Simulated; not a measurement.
## ZrPbO3: band structure with r2SCAN

Crystal: ZrPbO3.

```
CELL_PARAMETERS angstrom
4.20893 0.00000 0.00000
0.00000 4.20893 0.00000
0.00000 0.00000 4.20893
ATOMIC_POSITIONS crystal
Pb 0.50000 0.50000 0.50000
Zr 0.00000 0.00000 0.00000
O 0.00000 0.50000 0.00000
O 0.00000 0.00000 0.50000
O 0.50000 0.00000 0.00000
```

The cell is a database's computed one.

```
Program                             : unnamed code
Task                                : band structure
Functional                          : r2SCAN
Potentials or basis                 : built-in PAW
Cutoff                              : 500 eV (not typed: the program's choice for these potentials)
k mesh                              : 6 × 6 × 6
Occupations                         : fermi-dirac, width 0.05 eV
Spin                                : no spin polarisation
Path                                : [["G", "X", "M", "G", "R", "X"], ["M", "R"]]
Points for each segment of the path : 14
```

```json
{
  "Pressure": "-5.6 GPa",
  "Band gap on the k mesh": "2.73 eV, indirect (least direct gap 2.86 eV)",
  "Band gap along the path": "2.73 eV, indirect (least direct gap 2.86 eV)"
}
```

Levels at the corners of the path, in eV from the valence-band top:
```tsv
point	band 18	band 19	band 20	band 21	band 22	band 23	band 24	band 25	band 26	band 27
Γ	-0.98	-0.98	-0.50	-0.50	-0.50	4.12	4.12	4.12	6.67	6.67
X	-1.57	-1.20	-0.52	-0.52	-0.12	2.73	4.17	5.37	5.37	6.82
M	-1.95	-1.95	-1.64	-0.92	0.00	4.68	4.71	4.71	6.17	6.17
Γ	-0.98	-0.98	-0.50	-0.50	-0.50	4.12	4.12	4.12	6.67	6.67
R	-3.86	-3.51	-0.02	-0.02	-0.02	5.91	5.91	5.91	7.42	7.42
X	-1.57	-1.20	-0.52	-0.52	-0.12	2.73	4.17	5.37	5.37	6.82
M	-1.95	-1.95	-1.64	-0.92	0.00	4.68	4.71	4.71	6.17	6.17
R	-3.86	-3.51	-0.02	-0.02	-0.02	5.91	5.91	5.91	7.42	7.42
```

Wall time 9.3 s on 2 threads of Intel(R) Xeon(R) Platinum 8259CL CPU @ 2.50GHz (Skylake/Cascade Lake), on a shared host, peak memory 0.59 GiB.

Caveat: spin-orbit coupling is left out, which as a rule narrows the gap of such compounds by several tenths of an eV; the PAW data sets come from PBE, with cores solved anew for the run's functional, which leaves a small shift of forces and pressure. r2SCAN opens gaps a little over a GGA but as a rule still falls short of measured ones.
